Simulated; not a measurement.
# InRh: the effect of functional

The system is InRh.

```xyz
2
Lattice="3.2172 0.0000 0.0000 0.0000 3.2172 0.0000 0.0000 0.0000 3.2172" Properties=species:S:1:pos:R:3 pbc="T T T"
In    1.6086    1.6086    1.6086
Rh    0.0000    0.0000    0.0000
```

The cell isn't the ideal one: volume scaled by 1.02.

Alike in all runs:

```yaml
Program: an electronic-structure code
Task: single point
Potentials_or_basis: all-electron LAPW, scalar-relativistic
Cutoff: 259 eV (chosen from the basis error)
Basis_error_allowed: 0.001 eV/atom
k_mesh: 8 × 8 × 8
Occupations: fermi-dirac, width 0.05 eV
Spin: no spin polarisation
```

```csv
functional,pressure (GPa)
LDA,-8.8
PBEsol,?
r2SCAN,-2.0
```

Task: What does the run with functional PBEsol give?

Result: Pressure -4.3 GPa.

Time and hardware: 3 timed runs behind this (inputs of 2 atoms) needed 10 to 15 s of wall time each, on one thread of Intel Xeon at 2.7 GHz. The hosts were shared, so the times are rough. The program was a development build.
